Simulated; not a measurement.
Collinear states of BaVO3

Computed with DFT PBE, scalar-relativistic, plane waves, PAW.

```
CELL_PARAMETERS angstrom
3.98249 0.00000 0.00000
0.00000 3.98249 0.00000
0.00000 0.00000 3.98249
ATOMIC_POSITIONS crystal
Ba 0.00000 0.00000 0.00000
V 0.50000 0.50000 0.50000
O 0.50000 0.00000 0.50000
O 0.00000 0.50000 0.50000
O 0.50000 0.50000 0.00000
```

```
plane-wave cutoff                               : 420 eV
Γ-centred k-mesh                                : 10×10×10
occupation rule                                 : Gaussian smearing, 0.1 eV
list of starting moments (μB, in atom order)    : 0 2 0 0 0
check for lower electronic states after the SCF : off
```

All runs keep this geometry, which isn't relaxed for the lowest state (largest force there 0.000 eV/Å, pressure -4.1 GPa) and needn't be a stable compound; relaxing each order can shift differences of a few meV. A propagation vector, in units of the reciprocal vectors, doubles the cell, which takes an equally dense mesh. The large starts are 0 3.5 0 0 0 μB. The small starts are 0 0.5 0 0 0 μB. No Hubbard U is used, and semilocal functionals often make open-shell oxides metallic. Site moments are spin moments in atom-centred spheres that scale with the neighbour distance. The states are those that the runs reached from these starts; a lower one can exist.

**Question.** Starts tried: no spin; ferromagnetic; large parallel starting moments; antiferromagnetic, doubled cell, propagation vector (0, 0, 1/2); antiferromagnetic, doubled cell, propagation vector (0, 1/2, 1/2); antiferromagnetic, doubled cell, propagation vector (1/2, 1/2, 1/2); small parallel starting moments. Which state comes out lowest, and what are the moments?

**Answer.** The lowest state is ferromagnetic, reached from the start “ferromagnetic” and the start “large parallel starting moments” and the start “small parallel starting moments”, with site moments (μB) V +0.34. The next state lies only 0.34 meV/atom higher, which mesh, smearing and relaxation can turn, so the order isn't settled.

```csv
start,ends,energy above lowest (meV/atom),site moments (μB),gap on mesh (eV),P (GPa)
no spin,non-magnetic,2.37,none over 0.05,metal,-4.2
ferromagnetic,ferromagnetic,0.00,V +0.34,metal,-4.1
large parallel starting moments,ferromagnetic,0.00,V +0.34,metal,-4.1
"antiferromagnetic, doubled cell, propagation vector (0, 0, 1/2)",antiferromagnetic,0.34,"V +0.39, V -0.39",metal,-4.0
"antiferromagnetic, doubled cell, propagation vector (0, 1/2, 1/2)",antiferromagnetic,2.07,"V +0.29, V -0.29",metal,-4.1
"antiferromagnetic, doubled cell, propagation vector (1/2, 1/2, 1/2)",non-magnetic,2.37,none over 0.05,metal,-4.2
small parallel starting moments,ferromagnetic,0.00,V +0.34,metal,-4.1
```

Symmetry holds off the tilts and polar distortions that many cubic perovskites undergo.

Cost: 7 runs of about 7.6 core-minutes in all, on Arm Neoverse N1 (shared hosts).